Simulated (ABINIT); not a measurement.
**WO3 in ABINIT: the effect of functional**

WO3:

```
CELL_PARAMETERS angstrom
3.80620 0.00000 0.00000
0.00000 3.80620 0.00000
0.00000 0.00000 3.80620
ATOMIC_POSITIONS crystal
W 0.00000 0.00000 0.00000
O 0.50000 0.00000 0.00000
O 0.00000 0.50000 0.00000
O 0.00000 0.00000 0.50000
```

The cell comes from a database or a generator and needn't be the stable form of this composition.

Alike in all runs:

| Item | Value |
| --- | --- |
| Program | ABINIT 10.8.3 (patched build) |
| Task | single point |
| Potentials or basis | JTH PAW PBE v2.0 |
| Cutoff | 762 eV |
| k mesh | 7 × 7 × 7 |
| Occupations | fermi-dirac, width 0.05 eV |
| Spin | no spin polarisation |

| functional | gap on the mesh (eV) | pressure (GPa) |
| --- | --- | --- |
| PBE | 0.68 | 4.7 |
| LDA | ? | ? |
| PBEsol | 0.60 | -0.2 |
| RPBE | 0.71 | 8.2 |
| BLYP | 0.72 | 8.3 |
| AM05 | 0.60 | 0.0 |
| revPBE | 0.70 | 7.3 |
| PW91 | 0.68 | 4.0 |
| WC | 0.62 | 0.0 |

What does the run with functional LDA give?

gap on the mesh 0.56 eV; pressure -5.0 GPa.

Caveats: spin-orbit coupling is left out, which moves the levels of the heavy elements; an odd mesh through Γ misses points on the zone boundary, where band edges often lie; the atomic spheres overlap; the PAW data sets were made with another functional, which shifts forces and pressure a little (some runs).

Cost: 9 timed runs behind this (inputs of 4 atoms) took 40 to 57 s of wall time each (median 45 s), on one thread of Arm Neoverse V2. Of these: LDA single point, 40 s; PBE single point, 42 s; revPBE single point, 44 s; PBEsol single point, 50 s; BLYP single point, 54 s; AM05 single point, 57 s. Launch command: `abinit run.abi > log 2>&1`. This isn't a like-for-like benchmark. The hosts were shared with other jobs, which can slow a run.
